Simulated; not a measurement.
## Sn: the effect of target pressure

Sn:

```xyz
1
Lattice="-1.8947 1.8947 1.8947 1.8947 -1.8947 1.8947 1.8947 1.8947 -1.8947" Properties=species:S:1:pos:R:3 pbc="T T T"
Sn    0.0000    0.0000    0.0000
```

This isn't the form of Sn at room conditions, which is tetragonal (white tin).

Alike in all runs:

```yaml
Program: an electronic-structure code
Task: relaxation of cell and atoms
Functional: r2SCAN
Potentials_or_basis: built-in PAW
Cutoff: "500 eV (not typed: the program's choice for these potentials)"
k_mesh: 10 × 10 × 10
Occupations: fermi-dirac, width 0.05 eV
Spin: no spin polarisation
```

Each run relaxes the cell or the atoms first.

```tsv
target pressure	relaxed volume (Å³/atom)
0 GPa	26.76
2 GPa	25.80
5 GPa	24.69
10 GPa	23.32
20 GPa	?
30 GPa	20.17
```

Q: What does the run with target pressure 20 GPa give?

A: Relaxed volume 21.46 Å³/atom.

Worked out: In Murnaghan's law V^(-B') rises as a straight line in P. The other rows fit best with B' = 4.6, V0 = 26.75 Å³/atom and B0 = 52 GPa, which gives 21.43 Å³/atom at 20 GPa, against the run's 21.46.

Caveats: the plane-wave basis is chosen anew once the cell has moved, so the energies of steps on either side of that aren't comparable; the PAW data sets come from PBE, with cores solved anew for the run's functional, which leaves a small shift of forces and pressure; the volume moved by over 15 % (some runs).

Time and hardware: 6 timed runs behind this (r2SCAN cell relaxation) took 3.4 to 6.4 s of wall time each (median 5.3 s), on 2 threads of Arm Neoverse V2. Launch command: `dft run input.yaml --threads 2 --pin off --max-ram 5632MiB --backend cpu --events-out ev --progress --plain --runs-dir out`. The hosts were shared, so the times are rough. The program was a development build.
